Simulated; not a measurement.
# Response of BaZn to small distortions

```
Ba Zn
1.0
     4.07851    0.00000    0.00000
     0.00000    4.07851    0.00000
     0.00000    0.00000    4.07851
Ba Zn
1 1
Direct
  0.00000 0.00000 0.00000
  0.50000 0.50000 0.50000
```

Atoms are numbered in the order listed.

Structure from Materials Project entry mp-902 (possibly hypothetical), not relaxed further.

No spin–orbit coupling, which matters for the heavy atoms here.

These are results of DFT, r2SCAN, all-electron LAPW, scalar-relativistic, not measurements.

The runs use a Γ-centred 10×10×10 k mesh, Fermi–Dirac smearing of 0.03 eV, basis error target 0.25 meV/atom, no spin polarisation.

The unchanged cell is at 0.02 GPa.

In a metal, stresses and small energies carry noise from the k mesh.

x, y and z are the Cartesian axes of the cell as listed; fractional coordinates follow a strain, and an engineering shear is twice the off-diagonal strain component.

With equal xy, yz and zx engineering shear strains of -2 %: energy change +2 meV/atom; stress change (xx, yy, zz, yz, xz, xy) 0.02, 0.02, 0.02, 0.36, 0.36, 0.36 GPa, compression positive.

(1) With this change (z strained by +2 % at fixed volume), what becomes of the energy and stress?

(2) With this change (atom 1 (Ba) moved by (0.2000, 0.0000, 0.0000) Å), what becomes of the energy and stress and forces?

(3) What force constant does this one finite step give for Ba1 along its displacement (all its periodic images move with it)?

## Answers

(1) Energy change +2 meV/atom; stress change (xx, yy, zz, yz, xz, xy) 0.30, 0.30, -0.61, 0.00, 0.00, 0.00 GPa, compression positive.

(2) Energy change +16 meV/atom; stress change (xx, yy, zz, yz, xz, xy) 0.11, 0.28, 0.28, 0.00, 0.00, 0.00 GPa, compression positive; change of the force on Ba1 (-0.325, 0.000, 0.000) eV/Å.

(3) k = −ΔF·u/|u|² = 1.62 eV/Å², so the force pulls the atom back.

Run times: 4 timed runs behind this (inputs of 2 atoms) needed 21 to 58 s of wall time each, on one thread of Arm Neoverse V2 (where recorded). Launch command of the longest: `dft run input.yaml --threads 1 --pin off --max-ram 2048MiB --backend cpu --events-out ev --progress --plain --runs-dir out`. Some hosts were shared, and the program was a development build.
